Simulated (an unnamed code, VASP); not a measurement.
One calculation of Tl3Cl, two programs

Contents of INCAR:

```
PREC = Accurate
ENCUT = 520
EDIFF = 1E-6
ISMEAR = -1
SIGMA = 0.05
LREAL = False
LASPH = True
NELM = 100
ALGO = Fast
ISIF = 2
LWAVE = False
LCHARG = False
GGA = PE
NBANDS = 31
```

KPOINTS

```
regular mesh
0
Gamma
  5 5 5
```

POSCAR

```
Tl3Cl
1.0
    5.1439633226      0.0000000000      0.0000000000
    0.0000000000      5.1439633226      0.0000000000
    0.0000000000      0.0000000000      5.1439633226
Tl Cl
3 1
Direct
    0.0000000000      0.5000000000      0.5000000000
    0.5000000000      0.0000000000      0.5000000000
    0.5000000000      0.5000000000      0.0000000000
    0.0000000000      0.0000000000      0.0000000000
```

Input for the unnamed code:

```yaml
crystal:
  lattice:
    - [5.143963322600413, 0.0, 0.0]
    - [0.0, 5.143963322600413, 0.0]
    - [0.0, 0.0, 5.143963322600413]
  atoms:
    - { symbol: Tl, position: [0.0, 0.5, 0.5] }
    - { symbol: Tl, position: [0.5, 0.0, 0.5] }
    - { symbol: Tl, position: [0.5, 0.5, 0.0] }
    - { symbol: Cl, position: [0.0, 0.0, 0.0] }
basis:
  ecutwfc: 450.0
kpoints:
  mp_grid:
    grid: [5, 5, 5]
hamiltonian:
  xc: pbe
scf:
  occupations:
    method: fermi_dirac
    width: 0.05
output:
  stress: true
```

The cell comes from a database or a generator and needn't be the stable form of this composition.

Alike in both runs: task single point; functional PBE; k mesh 5 × 5 × 5; occupations fermi-dirac, width 0.05 eV; no spin polarisation.

|  | VASP | unnamed code |
| --- | --- | --- |
| version | VASP 6.6.1 | unnamed code |
| potentials or method | VASP PAW PBE potentials, release 64 (Tl_d, Cl) | plane waves, PAW |
| plane-wave cutoff (eV) | 520 | 450 |
| valence electrons in the cell | 46 | 46 |

VASP gave:

* pressure (GPa): -1.5

**Question.** Which values does the unnamed code return?

**Answer.** Pressure (GPa): -1.4.

The runs have no spin-orbit coupling, so splittings on Tl are missing.
